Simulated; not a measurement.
**MgSc: what symmetry allows forces and stress to be**

```xyz
2
Lattice="3.7125 -0.0719 -0.0719 -0.0719 3.7125 -0.0719 -0.0719 -0.0719 3.7125" Properties=species:S:1:pos:R:3 pbc="T T T"
Mg   -0.1432   -0.1432   -0.1432
Sc    1.9276    1.9276    1.9276
```

The calculation used an electronic-structure code, DFT PBE, scalar-relativistic, plane waves, PAW.

Plane waves to 420 eV, a k mesh through Γ of 12×12×12 on the computed 2-atom cell and Gaussian smearing (0.10 eV); no spin polarisation.

This distorted cell has space group R3m, with 6 operations.

Task: Without a calculation: in which directions can each atom feel a force?

Result: A force must be left unchanged by every operation that keeps its atom in place, so it lies in the space that those operations leave fixed. Atoms that the group maps onto each other feel forces of one size.
| atom | site symmetry | operations at the site | equivalent to atom | allowed force (Cartesian) |
| --- | --- | --- | --- | --- |
| Mg1 | 3m | 6 | 1 | along (0.58, 0.58, 0.58) |
| Sc2 | 3m | 6 | 2 | along (0.58, 0.58, 0.58) |

That leaves 2 independent force components of 6, tied by 1 condition that the forces sum to zero, so 1 remains. A relaxation in this cell that keeps the symmetry moves the atoms in these directions alone.

Task: And the stress tensor?

Result: It must be invariant under the point group, which leaves 2 independent components: xx = yy, xx = zz, yy = zz, yz = xz, yz = xy, xz = xy.

Task: Do the computed values obey this?

Result: Yes. Forces (eV/Å):
```
Mg1  1.374  1.374  1.374
Sc2 -1.374 -1.374 -1.374
```

Stress (GPa, compression positive, xx yy zz yz xz xy): -0.49 -0.49 -0.49 4.46 4.46 4.46. The program imposes the same operations on density, forces and stress, so this confirms the analysis and is no independent test of the calculation.

Run time: the PBE single point behind this (2 atoms in its input) took 20 s on one thread (processor not recorded). Launch command: `dft run input.yaml --threads 1 --pin off --max-ram 1331MiB --backend cpu --events-out ev --progress --plain --runs-dir out`. The program was a development build.
